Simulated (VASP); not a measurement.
# LiHF2 (R-3m) in VASP: further runs, part 2 of 2

VASP 6.6.1. The steps go on from the part before.

### 3 Relaxation of cell and atoms, PBE

This run uses another cell than the first one, of 8.81 Å³/atom, 0.993 times its volume.

Contents of INCAR:

```
ALGO = Normal ; EDIFF = 1E-6
EDIFFG = -0.02 ; ENCUT = 600
GGA = PE ; IBRION = 2
ISIF = 3 ; ISMEAR = 0
LASPH = T ; LCHARG = F
LREAL = F ; LWAVE = F
NELM = 100 ; NSW = 70
PREC = Accurate ; SIGMA = 0.02
```

Contents of KPOINTS:

```
k-points
0
Gamma
  9 9 9
```

Contents of POSCAR:

```
LiHF2
1.0
    1.5179591949      0.8763939812      4.4161011685
   -1.5179591949      0.8763939812      4.4161011685
    0.0000000000     -1.7527884681      4.4161010682
Li H F
1 1 2
Direct
    0.0000000000      0.0000000000      0.0000000000
    0.5000000000      0.5000000000      0.5000000000
    0.4134921942      0.4134921942      0.4134921942
    0.5865078058      0.5865078058      0.5865078058
```

Potentials or basis: VASP PAW PBE potentials, release 64 (Li_sv, H, F).

Command:

```bash
$ cat potpaw_PBE.64/Li_sv/POTCAR potpaw_PBE.64/H/POTCAR potpaw_PBE.64/F/POTCAR > POTCAR
$ mpirun -np 1 vasp_std > vasp.out
```

OUTCAR:

```text
EDIFF = 1E-6
   EDIFFG = -0.02
   ENCUT = 600
   GGA = PE
   IBRION = 2
   ISIF = 3
   ISMEAR = 0
   LASPH = T
   LREAL = F
   NELM = 100
   NSW = 70
   PREC = Accurate

 ion  position               nearest neighbor table
   1  0.000  0.000  0.000-   4 2.05   3 2.05   4 2.05   4 2.05   3 2.05   3 2.05
   2  0.500  0.500  0.500-   3 1.15   4 1.15
   3  0.413  0.413  0.413-   2 1.15   1 2.05   1 2.05   1 2.05
   4  0.587  0.587  0.587-   2 1.15   1 2.05   1 2.05   1 2.05

  LATTYP: Found a trigonal (rhomboedric) cell.
 ALAT       =     4.7512331092
 COS(alpha) =     0.7958555804

  Lattice vectors:

 A1 = (   1.5179591949,   0.8763939812,   4.4161011685)
 A2 = (  -1.5179591949,   0.8763939812,   4.4161011685)
 A3 = (   0.0000000000,  -1.7527884681,   4.4161010682)

Analysis of symmetry for initial positions (statically):
=====================================================================
 Subroutine PRICEL returns:
 Original cell was already a primitive cell.

 Routine SETGRP: Setting up the symmetry group for a
 trigonal (rhombohedral) supercell.

 Subroutine GETGRP returns: Found 12 space group operations
 (whereof 12 operations were pure point group operations)
 out of a pool of 12 trial point group operations.

The static configuration has the point symmetry D_3d.

Analysis of symmetry for dynamics (positions and initial velocities):
=====================================================================
 Subroutine PRICEL returns:
 Original cell was already a primitive cell.

 Routine SETGRP: Setting up the symmetry group for a
 trigonal (rhombohedral) supercell.

 Subroutine GETGRP returns: Found 12 space group operations
 (whereof 12 operations were pure point group operations)
 out of a pool of 12 trial point group operations.

The dynamic configuration has the point symmetry D_3d.

[... 143 lines left out ...]

 number of electron      18.0000000 magnetization

 Free energy of the ion-electron system (eV)
  ---------------------------------------------------
  ext. energy  EPLUGINS =         0.00000000
  ---------------------------------------------------
  free energy    TOTEN  =       -18.23217442 eV

  energy without entropy =      -18.23217442  energy(sigma->0) =      -18.23217442

------------------------ aborting loop because EDIFF is reached ----------------------------------------

  FORCE on cell =-STRESS in cart. coord.  units (eV):
  Direction    XX          YY          ZZ          XY          YZ          ZX
  --------------------------------------------------------------------------------------
  -------------------------------------------------------------------------------------
  Total       -0.0674287     -0.0674287      0.0311570     -0.0000000     -0.0000000     -0.0000000
  in kB       -3.0648236     -3.0648236      1.4161746     -0.0000000     -0.0000002     -0.0000000
  external PRESSURE =      -1.5711575 kB  Pullay stress =       0.0000000 kB
[... 101 lines left out ...]
--------------------------------------- Ionic step        4  -------------------------------------------

 number of electron      17.9999999 magnetization

 Free energy of the ion-electron system (eV)
  ---------------------------------------------------
  ext. energy  EPLUGINS =         0.00000000
  ---------------------------------------------------
  free energy    TOTEN  =       -18.23242507 eV

  energy without entropy =      -18.23242507  energy(sigma->0) =      -18.23242507

 E-fermi :  -2.9244     XC(G=0):  -8.8771

 val. band max:       -3.0574059752   @ k =   0.4444   0.4444   0.3333
 cond. band min:       5.0256284169   @ k =   0.0000   0.0000   0.0000
 fundamental gap:      8.0830343921
 Fermi energy:        -2.9244392833

 k-point     1 :       0.0000    0.0000    0.0000
  band No.  band energies     occupation
      1     -43.7340      2.00000
      2     -23.9516      2.00000
      3     -22.5706      2.00000
      4      -8.5424      2.00000
      5      -3.4565      2.00000
      6      -3.4565      2.00000
      7      -3.2919      2.00000
      8      -3.2517      2.00000
      9      -3.2517      2.00000
     10       5.0256      0.00000
     11       9.7835      0.00000
     12      13.6340      0.00000
     13      15.0862      0.00000
[... 354 lines left out ...]
  band No.  band energies     occupation
      1     -43.7145      2.00000
      2     -23.5809      2.00000
      3     -22.6184      2.00000
      4      -7.6738      2.00000
      5      -5.3175      2.00000
      6      -4.4153      2.00000
      7      -4.1365      2.00000
      8      -3.9511      2.00000
      9      -3.1681      2.00000
     10       9.7748      0.00000
     11      10.7533      0.00000
     12      11.5657      0.00000
     13      13.1348      0.00000

 [... further k-points ...]

------------------------ aborting loop because EDIFF is reached ----------------------------------------

  FORCE on cell =-STRESS in cart. coord.  units (eV):
  Direction    XX          YY          ZZ          XY          YZ          ZX
  --------------------------------------------------------------------------------------
  -------------------------------------------------------------------------------------
  Total       -0.0320468     -0.0320468     -0.0367317      0.0000000      0.0000000      0.0000000
  in kB       -1.4618064     -1.4618064     -1.6755100      0.0000000      0.0000000      0.0000000
  external PRESSURE =      -1.5330410 kB  Pullay stress =       0.0000000 kB
[... 19 lines left out ...]
  FREE ENERGIE OF THE ION-ELECTRON SYSTEM (eV)
  ---------------------------------------------------
  free  energy   TOTEN  =       -18.2324250685 eV

  energy  without entropy=      -18.2324250685  energy(sigma->0) =      -18.23242507

 reached required accuracy - stopping structural energy minimisation
```

OSZICAR:

```text
N       E                     dE             d eps       ncg     rms          rms(c)
DAV:   1     0.106969309101E+03    0.10697E+03   -0.10647E+04  2210   0.153E+03
DAV:   2    -0.141116872536E+02   -0.12108E+03   -0.11652E+03  2543   0.318E+02
[... 25 lines left out ...]
   3 F= -.18232312E+02 E0= -.18232312E+02  d E =-.137280E-03
       N       E                     dE             d eps       ncg     rms          rms(c)
DAV:   1    -0.182336792051E+02   -0.13675E-02   -0.23806E-02  2240   0.171E+00    0.286E-01
DAV:   2    -0.182324584215E+02    0.12208E-02   -0.41494E-03  2275   0.665E-01    0.512E-02
DAV:   3    -0.182324350236E+02    0.23398E-04   -0.73167E-05  2936   0.870E-02    0.257E-02
DAV:   4    -0.182324250514E+02    0.99722E-05   -0.13603E-05  3777   0.424E-02    0.310E-03
DAV:   5    -0.182324250685E+02   -0.17120E-07   -0.81666E-07  1732   0.103E-02
   4 F= -.18232425E+02 E0= -.18232425E+02  d E =-.113373E-03
```

It took 2 min on 1 thread of AMD EPYC 9R45 (Zen 5), shared host; peak memory 0.22 GiB.

What came out:

| Item | Value |
| --- | --- |
| Free energy | -18.2324 eV |
| Relaxed volume | 8.78 Å³/atom |
| Relaxed cell | a = 4.748 Å, b = 4.748 Å, c = 4.748 Å, α = 37.23°, β = 37.23°, γ = 37.23° |
| Space group after relaxing (to 0.05 Å) | R-3m (No. 166) |
| Energy gained by relaxing | 0.1 meV/atom |
| Ionic steps | 4 |
| Pressure after relaxing | -0.2 GPa |
| Largest force after relaxing | 0.011 eV/Å |
| Band gap on the k mesh | 8.08 eV, indirect (least direct gap 8.28 eV) |

Forces in eV/Å, atoms in the order of the input:
```
Li   0.000  0.000  0.000
H    0.000  0.000  0.000
F    0.000  0.000  0.011
F    0.000  0.000 -0.011
```

The path:
```csv
step,energy change (eV),largest force (eV/Å),pressure (GPa),volume (Å³)
1,0.0000,0.0521,-0.16,35.25
2,-0.0001,0.0378,-0.31,35.21
3,-0.0001,0.0112,-0.29,35.22
4,-0.0003,0.0110,-0.15,35.12
```

Final structure:
```
CELL_PARAMETERS angstrom
1.51564 0.87506 4.41388
-1.51564 0.87506 4.41388
0.00000 -1.75011 4.41388
ATOMIC_POSITIONS crystal
Li 0.00000 0.00000 0.00000
H 0.50000 0.50000 0.50000
F 0.41332 0.41332 0.41332
F 0.58668 0.58668 0.58668
```

Caveat: the cutoff is under 1.25 times the usual one of these potentials, so pressure, stress and relaxed cells hold a basis-set (Pulay) error; an odd mesh through Γ misses points on the zone boundary, where band edges often lie.

### 4 Single point, PBE

This run uses another cell than the first one, of 8.14 Å³/atom, 0.917 times its volume.

Contents of INCAR:

```
SYSTEM = LiHF2
PREC = Accurate
ENCUT = 520
EDIFF = 1E-6
ISMEAR = 0
SIGMA = 0.1
LREAL = .FALSE.
LASPH = .TRUE.
NELM = 100
ALGO = Normal
ISIF = 2
LWAVE = .FALSE.
LCHARG = .FALSE.
GGA = PE
NBANDS = 17
```

Contents of KPOINTS:

```
regular mesh
0
G
  6 6 6
  0 0 0
```

Contents of POSCAR:

```
LiHF2
1.0
    1.4669840000      0.8469630000      4.3666890000
   -1.4669840000      0.8469630000      4.3666890000
    0.0000000000     -1.6939270000      4.3666890000
Li H F
1 1 2
Direct
    0.0000000000      0.0000000000      0.0000000000
    0.5000000000      0.5000000000      0.5000000000
    0.4133020000      0.4133020000      0.4133020000
    0.5866980000      0.5866980000      0.5866980000
```

Command:

```bash
$ cat potpaw_PBE.64/Li_sv/POTCAR potpaw_PBE.64/H/POTCAR potpaw_PBE.64/F/POTCAR > POTCAR
$ mpirun -np 1 vasp_std > vasp.out
```

Run time: 22 s. Hardware: 1 thread of AMD EPYC 9R45 (Zen 5), shared host; peak memory 0.16 GiB.

It converged, with:

- Free energy: -18.1871 eV
- Largest force: 0.118 eV/Å
- Band gap on the k mesh: 8.43 eV, indirect (least direct gap 8.64 eV)

Forces in eV/Å, atoms in the order of the input:
```
Li   0.000  0.000  0.000
H    0.000  0.000  0.000
F    0.000  0.000 -0.118
F    0.000  0.000  0.118
```

Levels at points of the mesh, in eV from the valence-band top:
```tsv
k point	band 7	band 8	band 9	band 10	band 11	band 12
(0.00, 0.00, 0.00)	-0.28	-0.20	-0.20	8.43	13.21	17.26
(0.50, 0.00, 0.00)	-0.75	-0.63	-0.52	11.87	14.07	16.61
(0.50, 0.50, 0.00)	-1.18	-1.06	-0.15	13.92	14.37	14.39
(0.50, 0.50, 0.50)	-0.59	0.00	0.00	9.40	12.56	16.05
```

Caveat: the cutoff is under 1.25 times the usual one of these potentials, so pressure, stress and relaxed cells hold a basis-set (Pulay) error. PBE gaps usually lie below the measured ones, often by a third to a half.

### 5 Summary

| task | cell | k mesh | cutoff (eV) | smearing | gap on the mesh (eV) | largest force (eV/Å) |
| --- | --- | --- | --- | --- | --- | --- |
| single point | R-3m, 8.87 Å³/atom | 9 × 9 × 9 | 520 | gaussian 0.02 eV | 8.05 | 0.07 |
| relaxation of cell and atoms | relaxed | 9 × 9 × 9 | 600 | gaussian 0.02 eV | 8.08 | 0.01 |
| single point | R-3m, 8.14 Å³/atom | 6 × 6 × 6 | 520 | gaussian 0.1 eV | 8.43 | 0.12 |

Alike in all rows: level PBE; potentials or basis VASP PAW PBE potentials, release 64 (Li_sv, H, F); no spin polarisation.

Caveats: the cutoff is under 1.25 times the usual one of these potentials, so pressure, stress and relaxed cells hold a basis-set (Pulay) error; an odd mesh through Γ misses points on the zone boundary, where band edges often lie (some runs).

Total energies depend on the potentials used, so only differences within one code and one set of settings carry meaning.
